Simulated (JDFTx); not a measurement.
# SnS (Fm-3m) in JDFTx: reference runs

Reference runs on SnS: the cell as given and a disturbed copy.

Everything below comes from runs of JDFTx 1.7.0 (patched build). Logs are shortened: lines on timing, memory, paths and dates and some standing lists are left out, and cuts for length are marked. The log counts tension as positive stress, the text compression.

### 1 The structure

It takes space group Fm-3m (No. 225, cubic). The conventional cell has a = 5.800 Å, b = 5.800 Å, c = 5.800 Å, α = 90.00°, β = 90.00°, γ = 90.00°. Sn (site symmetry m-3m) has 6 S at 2.90 Å as nearest neighbours. S (site symmetry m-3m) has 6 Sn at 2.90 Å as nearest neighbours.

Measurements of this composition are mostly on another form, of space group No. 62.

### 2 Single point, PBE

Input file SnS.in:

```
lattice \
    0.0000000000     5.4802057614     5.4802057614 \
    5.4802057614     0.0000000000     5.4802057614 \
    5.4802057614     5.4802057614     0.0000000000
coords-type Lattice
ion Sn     0.5000000000     0.5000000000     0.5000000000 1
ion S      0.0000000000     0.0000000000     0.0000000000 1

ion-species pseudo/Sn.upf
ion-species pseudo/S.upf
elec-cutoff 36 288
elec-ex-corr gga-PBE
kpoint-folding 8 8 8
elec-smearing Fermi 0.0018374661
elec-n-bands 16
electronic-SCF nIterations 100 energyDiffThreshold 1e-09
electronic-minimize nIterations 30 energyDiffThreshold 1e-7
converge-empty-states yes
forces-output-coords Cartesian

dump-name run.$VAR
dump End Ecomponents EigStats BandEigs Kpoints Forces Stress ElecDensity Dtot KEdensity
```

Potentials or basis: PseudoDojo-SR-PBE-0.5-standard with smoothed tails.

Started as:

```console
$ jdftx -c 1 -i SnS.in -o SnS.out
```

Output:

```text
*************** JDFTx 1.7.0 (patched build) ***************

Input parsed successfully to the following command list (including defaults):
[... the input with its defaults ...]

---------- Setting up symmetries ----------

Found 48 point-group symmetries of the bravais lattice
Found 48 space-group symmetries with basis
Applied RMS atom displacement 0 bohrs to make symmetries exact.

---------- Initializing the Grid ----------
R =
[            0      5.48021      5.48021  ]
[      5.48021            0      5.48021  ]
[      5.48021      5.48021            0  ]
unit cell volume = 329.17
G =
[  -0.573262   0.573262   0.573262  ]
[   0.573262  -0.573262   0.573262  ]
[   0.573262   0.573262  -0.573262  ]
Minimum fftbox size, Smin = [  60  60  60  ]
Chosen fftbox size, S = [  60  60  60  ]

---------- Initializing tighter grid for wavefunction operations ----------
R =
[            0      5.48021      5.48021  ]
[      5.48021            0      5.48021  ]
[      5.48021      5.48021            0  ]
unit cell volume = 329.17
G =
[  -0.573262   0.573262   0.573262  ]
[   0.573262  -0.573262   0.573262  ]
[   0.573262   0.573262  -0.573262  ]
Minimum fftbox size, Smin = [  44  44  44  ]
Chosen fftbox size, S = [  48  48  48  ]

---------- Exchange Correlation functional ----------
Initalized PBE GGA exchange.
Initalized PBE GGA correlation.

---------- Setting up pseudopotentials ----------
Width of ionic core gaussian charges (only for fluid interactions / plotting) set to 0

Reading pseudopotential file 'pseudo/Sn.upf':
  'Sn' pseudopotential, 'PBE' functional
  Generated using ONCVPSP code by D. R. Hamann
  14 valence electrons, 3 orbitals, 6 projectors, 1001 radial grid points, with lMax = 2
    4D    l: 2   occupation: 10.0   eigenvalue: -0.949566
    5S    l: 0   occupation:  2.0   eigenvalue: -0.387678
    5P    l: 1   occupation:  2.0   eigenvalue: -0.135764
  Core radius for overlap checks: 2.33 bohrs.

Reading pseudopotential file 'pseudo/S.upf':
  'S' pseudopotential, 'PBE' functional
  Generated using ONCVPSP code by D. R. Hamann
  6 valence electrons, 2 orbitals, 6 projectors, 1001 radial grid points, with lMax = 2
    3S    l: 0   occupation:  2.0   eigenvalue: -0.634163
    3P    l: 1   occupation:  4.0   eigenvalue: -0.257567
  Core radius for overlap checks: 1.43 bohrs.

Initialized 2 species with 2 total atoms.

Folded 1 k-points by 8x8x8 to 512 k-points.

---------- Setting up k-points, bands, fillings ----------
Reduced to 29 k-points under symmetry.
Computing the number of bands and number of electrons
Calculating initial fillings.
nElectrons:  20.000000   nBands: 16   nStates: 29

----- Setting up reduced wavefunction bases (one per k-point) -----
average nbasis = 3394.592 , ideal nbasis = 3396.005

---------- Setting up ewald sum ----------
Optimum gaussian width for ewald sums = 2.489015 bohr.
Real space sum over 1331 unit cells with max indices [  5  5  5  ]
Reciprocal space sum over 2197 terms with max indices [  6  6  6  ]

---------- Allocating electronic variables ----------
Initializing wave functions:  linear combination of atomic orbitals
Note: number of bands (16) exceeds available atomic orbitals (13)
Sn pseudo-atom occupations:   s ( 2 )  p ( 2 )  d ( 10 )
S pseudo-atom occupations:   s ( 2 )  p ( 4 )
	FillingsUpdate:  mu: +0.372240390  nElectrons: 20.000000
LCAOMinimize: Iter:   0  F: -77.9462912705098177  |grad|_K:  3.890e-03  alpha:  1.000e+00
	FillingsUpdate:  mu: +0.356650252  nElectrons: 20.000000
LCAOMinimize: Iter:   1  F: -77.9713308015837896  |grad|_K:  6.422e-04  alpha:  3.589e-01  linmin: -3.518e-01  cgtest:  9.242e-01
LCAOMinimize: Encountered beta<0, resetting CG.
	FillingsUpdate:  mu: +0.353835944  nElectrons: 20.000000
LCAOMinimize: Iter:   2  F: -77.9719527492981825  |grad|_K:  1.253e-05  alpha:  4.074e-01  linmin:  2.844e-01  cgtest: -7.257e-01
	FillingsUpdate:  mu: +0.353837330  nElectrons: 20.000000
LCAOMinimize: Iter:   3  F: -77.9719529979787467  |grad|_K:  9.456e-06  alpha:  9.693e-01  linmin:  3.587e-05  cgtest:  7.545e-01
	FillingsUpdate:  mu: +0.353877731  nElectrons: 20.000000
LCAOMinimize: Iter:   4  F: -77.9719531303113911  |grad|_K:  1.800e-07  alpha:  3.989e-01  linmin:  8.111e-03  cgtest: -1.621e-02
LCAOMinimize: Converged (|Delta F|<1.000000e-06 for 2 iters).

-------- Electronic minimization -----------
Will mix electronic density at each iteration.
	FillingsUpdate:  mu: +0.353877731  nElectrons: 20.000000
	FillingsUpdate:  mu: +0.337235313  nElectrons: 20.000000
SCF: Cycle:  0   F: -78.008317225079779   dF: -3.636e-02   |Residual|: 4.019e-02   |deigs|: 1.150e-01
	FillingsUpdate:  mu: +0.335157974  nElectrons: 20.000000
SCF: Cycle:  1   F: -78.011328916218233   dF: -3.012e-03   |Residual|: 1.254e-02   |deigs|: 9.379e-03
	FillingsUpdate:  mu: +0.334986267  nElectrons: 20.000000
SCF: Cycle:  2   F: -78.011443499182221   dF: -1.146e-04   |Residual|: 5.401e-03   |deigs|: 2.219e-03
	FillingsUpdate:  mu: +0.335266636  nElectrons: 20.000000
SCF: Cycle:  3   F: -78.011460836981158   dF: -1.734e-05   |Residual|: 6.204e-04   |deigs|: 8.368e-04
	FillingsUpdate:  mu: +0.335355999  nElectrons: 20.000000
SCF: Cycle:  4   F: -78.011462970443063   dF: -2.133e-06   |Residual|: 2.839e-04   |deigs|: 2.827e-04
	FillingsUpdate:  mu: +0.335406972  nElectrons: 20.000000
SCF: Cycle:  5   F: -78.011463827239453   dF: -8.568e-07   |Residual|: 9.112e-05   |deigs|: 1.663e-04
	FillingsUpdate:  mu: +0.335405882  nElectrons: 20.000000
SCF: Cycle:  6   F: -78.011463994064769   dF: -1.668e-07   |Residual|: 2.172e-05   |deigs|: 9.680e-05
	FillingsUpdate:  mu: +0.335410537  nElectrons: 20.000000
SCF: Cycle:  7   F: -78.011464087783622   dF: -9.372e-08   |Residual|: 1.671e-05   |deigs|: 1.622e-04
	FillingsUpdate:  mu: +0.335410619  nElectrons: 20.000000
SCF: Cycle:  8   F: -78.011464109965132   dF: -2.218e-08   |Residual|: 1.465e-05   |deigs|: 9.706e-05
	FillingsUpdate:  mu: +0.335411445  nElectrons: 20.000000
SCF: Cycle:  9   F: -78.011464123925094   dF: -1.396e-08   |Residual|: 5.224e-06   |deigs|: 2.364e-04
	FillingsUpdate:  mu: +0.335411922  nElectrons: 20.000000
SCF: Cycle: 10   F: -78.011464126611358   dF: -2.686e-09   |Residual|: 2.426e-06   |deigs|: 1.628e-04
	FillingsUpdate:  mu: +0.335411806  nElectrons: 20.000000
SCF: Cycle: 11   F: -78.011464128672287   dF: -2.061e-09   |Residual|: 2.104e-06   |deigs|: 2.263e-04
	FillingsUpdate:  mu: +0.335411776  nElectrons: 20.000000
SCF: Cycle: 12   F: -78.011464129158114   dF: -4.858e-10   |Residual|: 9.277e-07   |deigs|: 1.272e-04
	FillingsUpdate:  mu: +0.335411802  nElectrons: 20.000000
SCF: Cycle: 13   F: -78.011464129446480   dF: -2.884e-10   |Residual|: 1.007e-06   |deigs|: 2.503e-04
SCF: Converged (|Delta E|<1.000000e-09 for 2 iters).

Setting wave functions to eigenvectors of Hamiltonian
Converging empty states (this may take a while):
EmptyStates: None of the convergence criteria satisfied.
|deigs|: 1.636e-03

# Stress tensor in Cartesian coordinates [Eh/a0^3]:
[ -4.55875e-05            0            0  ]
[            0 -4.55875e-05            0  ]
[            0            0 -4.55875e-05  ]

# Ionic positions in lattice coordinates:
ion Sn   0.500000000000000   0.500000000000000   0.500000000000000 1
ion S   0.000000000000000   0.000000000000000   0.000000000000000 1

# Forces in Cartesian coordinates:
force Sn   0.000000000000000  -0.000000000000000   0.000000000000000 1
force S   0.000000000000000  -0.000000000000000  -0.000000000000000 1

# Energy components:
   Eewald =      -56.8757442754426989
       EH =       19.8049312870430576
     Eloc =      -57.5782075041440322
      Enl =      -20.8710319434364919
      Exc =      -25.1676929969332583
 Exc_core =       11.8298089736844982
       KE =       50.8464742568622512
-------------------------------------
     Etot =      -78.0114622023666868
       TS =        0.0000019270797908
-------------------------------------
        F =      -78.0114641294464803

IonicMinimize: Iter:   0  F: -78.011464129446480  |grad|_K:        nan
IonicMinimize: None of the convergence criteria satisfied after 0 iterations.

#--- Lowdin population analysis ---
# oxidation-state Sn +0.426
# oxidation-state S -0.367

Dumping 'run.eigStats' ...
	eMin: -0.471834 at state 20 ( [ +0.000000 +0.500000 +0.500000 ] spin 0 )
	HOMO: +0.325458 at state 4 ( [ +0.000000 +0.000000 +0.500000 ] spin 0 )
	mu  : +0.335412
	LUMO: +0.348365 at state 4 ( [ +0.000000 +0.000000 +0.500000 ] spin 0 )
	eMax: +0.766162 at state 20 ( [ +0.000000 +0.500000 +0.500000 ] spin 0 )
	HOMO-LUMO gap: +0.022907
	Optical gap  : +0.022907 at state 4 ( [ +0.000000 +0.000000 +0.500000 ] spin 0 )
WARNING: the last solve of the electrons (or of bands or displaced states from it) ended unconverged.
Done!
```

It took 3.5 min on 1 thread of Arm Neoverse N1, shared host; peak memory 0.13 GiB.

What came out:

```
Free energy            : -2122.8001 eV
Pressure               : 1.3 GPa
Band gap on the k mesh : 0.62 eV, direct
Loewdin charges        : Sn +0.43; S -0.37 e
```

Caveat: the empty levels aren't tightly converged; spin-orbit coupling is left out, which moves the levels of the heavy elements. A k mesh can miss the band edges.

### 3 Single point, PBE (atoms moved at random, drawn with an rms of 0.05 Å)

SnS.in, as its differences from that of step 2:

```diff
@@ -5,4 +5,4 @@
 coords-type Lattice
-ion Sn     0.5000000000     0.5000000000     0.5000000000 1
-ion S      0.0000000000     0.0000000000     0.0000000000 1
+ion Sn     0.5071720000     0.5029090000     0.4996910000 1
+ion S     -0.0037280000     0.0118650000    -0.0006810000 1
 
@@ -21,2 +21,2 @@
 dump-name run.$VAR
-dump End Ecomponents EigStats BandEigs Kpoints Forces Stress ElecDensity Dtot KEdensity
+dump End Ecomponents EigStats BandEigs Kpoints Forces Stress
```

Potentials or basis: PseudoDojo-SR-PBE-0.5-standard with smoothed tails.

Started as:

```console
$ jdftx -c 1 -i SnS.in -o SnS.out
```

Run time: 29 min. Hardware: 1 thread of Arm Neoverse N1, shared host; peak memory 0.76 GiB.

Results (log left out):

```
Free energy            : -2122.7999 eV
Pressure               : 1.4 GPa
Largest force          : 0.007 eV/Å
Band gap on the k mesh : 0.62 eV, direct
Loewdin charges        : Sn +0.43; S -0.37 e
```

Forces in eV/Å, atoms in the order of the input:
```
Sn   0.004 -0.005 -0.001
S   -0.004  0.005  0.001
```

Levels at points of the mesh, in eV from the valence-band top:
```
           k point  band 6  band 7  band 8  band 9  band 10  band 11  band 12  band 13
(0.00, 0.00, 0.00)  -14.04   -4.84   -2.61   -2.61    -2.61     4.78     4.79     4.81
(0.00, 0.00, 0.50)  -12.93   -8.29   -2.41   -2.40     0.00     0.62     1.43     1.44
(0.00, 0.50, 0.00)  -12.93   -8.28   -2.41   -2.40    -0.01     0.63     1.43     1.44
(0.00, 0.50, 0.50)  -12.59   -5.97   -5.78   -4.00    -3.99     3.00     5.44     5.45
(0.50, 0.00, 0.00)  -12.93   -8.28   -2.41   -2.40    -0.01     0.63     1.43     1.43
(0.50, 0.00, 0.50)  -12.59   -6.00   -5.75   -4.00    -4.00     3.00     5.44     5.44
(0.50, 0.50, 0.00)  -12.59   -5.90   -5.85   -4.00    -3.99     2.99     5.44     5.46
(0.50, 0.50, 0.50)  -12.93   -8.29   -2.41   -2.40     0.00     0.62     1.43     1.44
```

Caveat: the empty levels aren't tightly converged; spin-orbit coupling is left out, which moves the levels of the heavy elements.
